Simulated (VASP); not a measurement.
## ZrO2: single point with PBE+U

The system is ZrO2.

```
Zr O
1.0
     5.26000    0.00000    0.00000
     0.00000    5.06800    0.00000
     0.00000    0.00000    5.07700
Zr O
4 8
Direct
  0.53000 0.73300 0.25000
  0.47000 0.26700 0.75000
  0.03000 0.26700 0.25000
  0.97000 0.73300 0.75000
  0.72900 0.46300 0.50000
  0.27100 0.53700 0.00000
  0.22900 0.53700 0.50000
  0.77100 0.46300 0.00000
  0.86100 0.93200 0.39400
  0.13900 0.06800 0.89400
  0.36100 0.06800 0.39400
  0.63900 0.93200 0.89400
```

Measurements of this composition are mostly on another form, of space group No. 14.

```json
{
  "Program": "VASP 6.6.1",
  "Task": "single point",
  "Functional": "PBE",
  "Potentials or basis": "VASP PAW PBE potentials, release 64 (Zr_sv, O)",
  "Cutoff": "520 eV",
  "k mesh": "4 × 4 × 4",
  "Occupations": "fermi-dirac, width 0.05 eV",
  "Spin": "no spin polarisation",
  "Hubbard terms": "Zr d U = 2 eV"
}
```

```
Pressure               : 11.3 GPa
Largest force          : 0.242 eV/Å
Band gap on the k mesh : 4.22 eV, indirect (least direct gap 4.34 eV)
```

Forces in eV/Å, atoms in the order of the input:
```
Zr   0.004  0.153  0.044
Zr  -0.004 -0.153  0.044
Zr   0.004 -0.153  0.044
Zr  -0.004  0.153  0.044
O    0.229 -0.059 -0.052
O   -0.229  0.059 -0.052
O    0.229  0.059 -0.052
O   -0.229 -0.059 -0.052
O    0.118  0.034  0.007
O   -0.118 -0.034  0.007
O    0.118 -0.034  0.007
O   -0.118  0.034  0.007
```

Stress tensor (GPa, compression positive):
```
11.45  0.00  0.00
 0.00 11.03  0.00
 0.00  0.00 11.34
```

Levels at points of the mesh, in eV from the valence-band top:
```
           k point  band 44  band 45  band 46  band 47  band 48  band 49  band 50  band 51  band 52  band 53
(0.00, 0.00, 0.00)    -0.95    -0.76    -0.31    -0.15     0.00     4.71     4.78     4.96     5.33     5.34
(0.50, 0.00, 0.00)    -0.80    -0.67    -0.67    -0.45    -0.45     4.90     4.90     5.24     5.24     5.36
(0.00, 0.50, 0.00)    -0.86    -0.78    -0.43    -0.18    -0.13     4.22     4.63     4.76     5.23     5.33
(0.50, 0.50, 0.00)    -1.00    -0.75    -0.75    -0.49    -0.49     4.47     4.47     4.76     4.76     5.29
(0.00, 0.00, 0.50)    -0.91    -0.40    -0.40    -0.26    -0.26     4.36     4.36     4.90     4.90     5.73
(0.50, 0.00, 0.50)    -1.38    -0.72    -0.72    -0.72    -0.72     4.82     4.82     4.82     4.82     5.75
(0.00, 0.50, 0.50)    -1.46    -0.96    -0.96    -0.38    -0.38     4.28     4.28     4.58     4.58     5.58
(0.50, 0.50, 0.50)    -1.48    -0.84    -0.84    -0.84    -0.84     4.38     4.38     4.38     4.38     5.44
```

Eigenvalues of the final occupation matrices:
| site | spin | trace | eigenvalues |
| --- | --- | --- | --- |
| site 1 d | 1 | 0.67 | 0.08 0.08 0.13 0.18 0.20 |
| site 1 d | 2 | 0.67 | 0.08 0.08 0.13 0.18 0.20 |
| site 2 d | 1 | 0.67 | 0.08 0.08 0.13 0.18 0.20 |
| site 2 d | 2 | 0.67 | 0.08 0.08 0.13 0.18 0.20 |
| site 3 d | 1 | 0.67 | 0.08 0.08 0.13 0.18 0.20 |
| site 3 d | 2 | 0.67 | 0.08 0.08 0.13 0.18 0.20 |
| site 4 d | 1 | 0.67 | 0.08 0.08 0.13 0.18 0.20 |
| site 4 d | 2 | 0.67 | 0.08 0.08 0.13 0.18 0.20 |

Run time: 3.3 min on 1 thread of Intel(R) Xeon(R) 6975P-C (Granite Rapids), with other jobs on the host, peak memory 0.31 GiB.

A k mesh can miss the band edges.
